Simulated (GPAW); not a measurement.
# MnNi3 (Pm-3m) in GPAW: single point with PBE

Aim: the single point of MnNi3 with PBE.

Program: GPAW 26.7.0. These are calculated values, not measurements. Logs are shortened: lines on timing, memory, paths and dates and some standing lists are left out, and cuts for length are marked. The log counts tension as positive stress, the text compression.

## 1. The undisturbed crystal

The structure is cubic, space group Pm-3m (No. 221). Conventional cell: a = 3.593 Å, b = 3.593 Å, c = 3.593 Å, α = 90.00°, β = 90.00°, γ = 90.00°. Ni (site symmetry 4/mmm) is surrounded by 8 Ni at 2.54 Å and 4 Mn at 2.54 Å. Around Mn (site symmetry m-3m) lie 12 Ni at 2.54 Å.

## 2. Single point, PBE, collinear spin, ferromagnetic start (atoms moved at random, drawn with an rms of 0.05 Å)

Contents of run.py:

```python
from ase import Atoms
from ase.dft.bandgap import bandgap
from ase.io import write
from ase.units import GPa
from ase.parallel import parprint
from gpaw import GPAW, PW

atoms = Atoms(['Ni', 'Ni', 'Ni', 'Mn'],
              cell=[[3.593, 0.0, 0.0],
                    [0.0, 3.593, 0.0],
                    [0.0, 0.0, 3.593]],
              scaled_positions=[[0.502492, 0.500543, 0.003239],
                                [0.49944, 0.011367, 0.492489],
                                [-0.01076, 0.50058, 0.496194],
                                [-0.001213, 0.001257, 0.003415]],
              pbc=True)
atoms.set_initial_magnetic_moments([1.0, 1.0, 1.0, 4.0])

calc = GPAW(mode=PW(600),
            xc='PBE',
            kpts={'size': (7, 7, 7), 'gamma': True},
            occupations={'name': 'fermi-dirac', 'width': 0.05},
            nbands=54,
            convergence={'density': 1e-05, 'energy': 1e-05},
            maxiter=150,
            txt='gpaw.txt')
atoms.calc = calc
energy = atoms.get_potential_energy()
forces = atoms.get_forces()
stress = atoms.get_stress()
calc.write('gs.gpw')
write('result.traj', atoms)
parprint(f'Energy: {energy:.6f} eV')
parprint('Forces (eV/A):')
parprint(forces.round(4))
parprint('Stress (GPa):', (stress / GPa).round(3))
parprint('Moments:', calc.get_magnetic_moments().round(3))
parprint('Fermi level:', round(calc.get_fermi_level(), 4), 'eV')
parprint(f'Gap: {bandgap(calc)[0]:.4f} eV, direct: {bandgap(calc, direct=True)[0]:.4f} eV')
```

Potentials or basis: GPAW PAW data sets (gpaw-data 1.2.1), pw.

Launch:

```console
$ OMP_NUM_THREADS=1 mpirun -n 4 gpaw python run.py
```

gpaw.txt:

```text
__  _  _
 | _ |_)|_||  |
 |__||  | ||/\| - 26.7.0

Input parameters:
  mode=PW(ecut=600.0),
  convergence={'density': 1e-05, 'energy': 1e-05},
  kpts=MonkhorstPack(size=(7, 7, 7), gamma=True),
  maxiter=150,
  nbands=54,
  occupations=Occupations(name='fermi-dirac', width=0.05),
  xc=XC(name='PBE')

Diagonalizing LCAO Hamiltonian
Converting LCAO to pw mode
   .--------.
  /|        |
 * |        |
 | |       Ni
 | .--Ni----.
 |/    Ni  /
 *--------Mn

Atoms  # Å, Bohr magnetons
|   | symbol |         x |        y |        z |    initial magnetic moments |
|---|--------|-----------|----------|----------|-----------------------------|
| 0 |     Ni |  1.805454 | 1.798451 | 0.011638 | ( 0.0000,  0.0000,  1.0000) |
| 1 |     Ni |  1.794488 | 0.040842 | 1.769513 | ( 0.0000,  0.0000,  1.0000) |
| 2 |     Ni | -0.038661 | 1.798584 | 1.782825 | ( 0.0000,  0.0000,  1.0000) |
| 3 |     Mn | -0.004358 | 0.004516 | 0.012270 | ( 0.0000,  0.0000,  4.0000) |

Unit cell  # Å
| periodic |        x |        y |        z |  lengths |    angles |
|----------|----------|----------|----------|----------|-----------|
|      yes | 3.593000 | 0.000000 | 0.000000 | 3.593000 | 90.000000 |
|      yes | 0.000000 | 3.593000 | 0.000000 | 3.593000 | 90.000000 |
|      yes | 0.000000 | 0.000000 | 3.593000 | 3.593000 | 90.000000 |

Number of symmetries: 1
Symmetry operations  # r_c * U_cc + t_c -> r_c
|   | kind |            matrix            |
|---|------|------------------------------|
| 0 |  E   |  1, 0, 0,  0, 1, 0,  0, 0, 1 |

BZ-sampling:
  Number of BZ points: 343
  Number of IBZ points: 172

  Monkhorst-Pack size: [7, 7, 7]
  Monkhorst-Pack shift: [0, 0, 0]

K-points  # in reciprocal-cell coordinates
|     |                                coordinates |     weight |
|-----|--------------------------------------------|------------|
|   0 | (  0.00000000,   0.00000000,   0.00000000) | 0.00291545 |
|   1 | (  0.00000000,   0.00000000,   0.14285714) | 0.00583090 |
|   2 | (  0.00000000,   0.00000000,   0.28571429) | 0.00583090 |
|   3 | (  0.00000000,   0.00000000,   0.42857143) | 0.00583090 |
|   4 | (  0.00000000,   0.14285714,  -0.42857143) | 0.00583090 |
|   5 | (  0.00000000,   0.14285714,  -0.28571429) | 0.00583090 |
|   6 | (  0.00000000,   0.14285714,  -0.14285714) | 0.00583090 |
|   7 | (  0.00000000,   0.14285714,   0.00000000) | 0.00583090 |
|   8 | (  0.00000000,   0.14285714,   0.14285714) | 0.00583090 |
|   9 | (  0.00000000,   0.14285714,   0.28571429) | 0.00583090 |
| ... |                                            |            |
| 171 | (  0.42857143,   0.42857143,   0.42857143) | 0.00583090 |

Plane wave coefficients: 1562
Cutoff: 600.0 eV

Spin-components: 2 (collinear spins)
Bands:           54
Projectors:      24
Spin-degeneracy: 1
Datatype:        complex128

Parallelization:
  kpt:    4
  domain: 1
  band:   1

Density:
  Valence electrons: 63.0
  Components: 2
  Grid points: [21 21 21]
  Charge: 0.0  # |e|

Potential:
  Grid points: [21 21 21]

species:
  Ni:
    name:    Nickel
    Z:       28.0
    valence: 16
    core:    12
    charge:  0.0  # [|e|]
    compensation charges:
      type: gauss
      rc: 0.36  # [Å]
      lmax: 2
    cutoffs:
      filter: 2.14  # [Å]
      core: 1.98  # [Å]
    projectors
    | kind |    occ | energy [eV] | rcut [Å] |
    |------|--------|-------------|----------|
    |   4s |  2.000 |      -5.642 |    1.164 |
    |   3p |  6.000 |     -71.394 |    1.207 |
    |   4p |  0.000 |      -1.226 |    1.207 |
    |   3d |  8.000 |      -8.875 |    1.138 |
    |    s |        |      21.570 |    1.164 |
    |    d |        |      18.337 |    1.138 |

    Using partial waves for Ni as LCAO basis

  Mn:
    name:    Manganese
    Z:       25.0
    valence: 15
    core:    10
    charge:  0.0  # [|e|]
    compensation charges:
      type: gauss
      rc: 0.38  # [Å]
      lmax: 2
    cutoffs:
      filter: 2.14  # [Å]
      core: 0.86  # [Å]
    projectors
    | kind |    occ | energy [eV] | rcut [Å] |
    |------|--------|-------------|----------|
    |   3s |  2.000 |     -85.859 |    1.275 |
    |   4s |  2.000 |      -5.106 |    1.275 |
    |   3p |  6.000 |     -54.597 |    1.281 |
    |   4p |  0.000 |      -1.371 |    1.281 |
    |   3d |  5.000 |      -6.771 |    1.138 |
    |    d |        |      20.441 |    1.138 |

    Using partial waves for Mn as LCAO basis

Reference energy: -155618.083415  # eV

eigensolver:
  PPCG
  Converge bands: occupied
  niter=2

density mixing:
  MSR1-Mixer
  Pratt-step length: 0.05
  Maximum mixing coefficient: 0.75
  Old densities: 10
  SVD Regularization: 0.005
  Good broyden scale: 1.0
  Trust region scale: 1.0
  Backstep threshold: 4.0
  History deletion threshold: 6.0
  Fourier metric: weight=20.0, sigma=0.015

occupation numbers:
  Fermi-Dirac:
    width: 0.0500  # eV

poisson solver:
  ecut: 4800.0  # eV

xc functional:
  name: PBE with 2 nearest neighbor stencil

convergence criteria:
- Maximum integral of absolute [dens]ity change: 1e-05 electrons / valence electron
- Maximum [total energy] change in last 3 cyles: 1e-05 eV / valence electron
- Maximum integral of absolute [eigenst]ate change: 4e-08 eV^2 / valence electron
maximum number of iterations: 150

SCF iterations
|iter     | |      energy | eigst |  dens |  magmom |
|---------|-|-------------|-------|-------|---------|
|iter:   1| |  -31.615924 | +0.53 |       |  +7.0087|
|iter:   2| |  -31.507950 | -1.42 | -1.15 |  +6.8937|
|iter:   3| |  -31.573391 | -3.09 | -1.40 |  +6.7407|
|iter:   4| |  -31.951404 | -2.19 | -1.44 |  +5.5915|
|iter:   5| |  -31.999897 | -2.71 | -1.90 |  +5.0334|
|iter:   6| |  -31.993694 | -3.85 | -2.32 |  +5.1006|
|iter:   7| |  -31.996894 | -4.13 | -2.35 |  +4.8935|
|iter:   8| |  -31.997701 | -5.04 | -2.97 |  +4.8479|
|iter:   9| |  -31.997134 | -5.57 | -2.88 |  +4.8506|
|iter:  10| |  -31.997132c| -5.47 | -3.18 |  +4.8371|
|iter:  11| |  -31.997126c| -6.22 | -3.41 |  +4.8419|
|iter:  12| |  -31.997061c| -6.73 | -3.42 |  +4.8418|
|iter:  13| |  -31.997057c| -8.10c| -4.21 |  +4.8416|
|iter:  14| |  -31.997042c| -7.32 | -4.36 |  +4.8425|
|iter:  15| |  -31.997040c| -7.72c| -4.89 |  +4.8424|
|iter:  16| |  -31.997038c| -7.65c| -5.02c|  +4.8424|

Converged in 16 steps
Energy contributions relative to reference atoms: (reference = -155618.083415)

Energy contributions:
  Kinetic:          19.458546
  Coulomb:         -14.058060
  Zero:              0.456292
  External:          0.000000
  Xc:              -37.840514
  Entropy:          -0.026606
  Spinorbit:         0.000000
  ----------------------------
  Free energy:     -32.010341
  Extrapolated:    -31.997038

dipole moment: (15.120686, -15.100183, -15.275559)  # |e|*Ang

Total magnetic moment: (0.000000, 0.000000, 4.842425)

Local magnetic moments
|        x |        y |        z |
|----------|----------|----------|
| 0.000000 | 0.000000 | 0.570296 |  # Ni   0
| 0.000000 | 0.000000 | 0.569858 |  # Ni   1
| 0.000000 | 0.000000 | 0.569875 |  # Ni   2
| 0.000000 | 0.000000 | 3.173591 |  # Mn   3

Fermi level: 8.266
Eigenvalues  # (at kpt = [0.000, 0.000, 0.000])
| band index |      eig [eV] | occ [0-1] |      eig [eV] | occ [0-1] |
|------------|---------------|-----------|---------------|-----------|
|          0 |       -72.212 |     1.000 |       -68.651 |     1.000 |
|        ... |               |           |               |           |
|         20 |         6.042 |     1.000 |         6.932 |     1.000 |
|         21 |         6.048 |     1.000 |         6.939 |     1.000 |
|         22 |         6.050 |     1.000 |         6.941 |     1.000 |
|         23 |         7.156 |     1.000 |         7.842 |     1.000 |
|         24 |         7.158 |     1.000 |         7.842 |     1.000 |
|         25 |         7.653 |     1.000 |         8.447 |     0.026 |
[... 8 lines left out ...]
|         34 |        10.622 |     0.000 |        10.750 |     0.000 |
|         35 |        10.625 |     0.000 |        10.761 |     0.000 |
|        ... |               |           |               |           |
|         53 |        34.557 |     0.000 |        34.798 |     0.000 |

No gap
No difference between direct/indirect transitions

Forces  # eV/Ang
|        x |        y |        z |
|----------|----------|----------|
| -0.26371 |  0.17559 | -0.27121 |  # Ni   0
| -0.15735 | -0.34231 |  0.33610 |  # Ni   1
|  0.36865 |  0.17420 |  0.20602 |  # Ni   2
|  0.05241 | -0.00748 | -0.27091 |  # Mn   3

Stress tensor  # eV/Ang^3
|         x |         y |         z |
|-----------|-----------|-----------|
|  0.016819 | -0.000796 | -0.000663 |
| -0.000796 |  0.016913 |  0.000800 |
| -0.000663 |  0.000800 |  0.016859 |

# Writing to gs.gpw (mode='')
```

Run time: 3.4 min. Hardware: 4 MPI ranks of Arm Neoverse V2, shared host; peak memory 0.32 GiB.

Results:

```
Free energy            : -32.0103 eV
Pressure               : -2.7 GPa
Largest force          : 0.505 eV/Å
Band gap on the k mesh : none (metal or under the smearing width)
Net moment             : 4.84 μB per cell
Site moments           : Ni +0.57; Mn +3.17 μB
```

Forces on the atoms (eV/Å):
```
Ni  -0.264  0.176 -0.271
Ni  -0.157 -0.342  0.336
Ni   0.369  0.174  0.206
Mn   0.052 -0.007 -0.271
```

Stress tensor (GPa, compression positive):
```
-2.69  0.13  0.11
 0.13 -2.71 -0.13
 0.11 -0.13 -2.70
```

Caveat: the stock nickel data set gives pressures a few GPa off other programs.
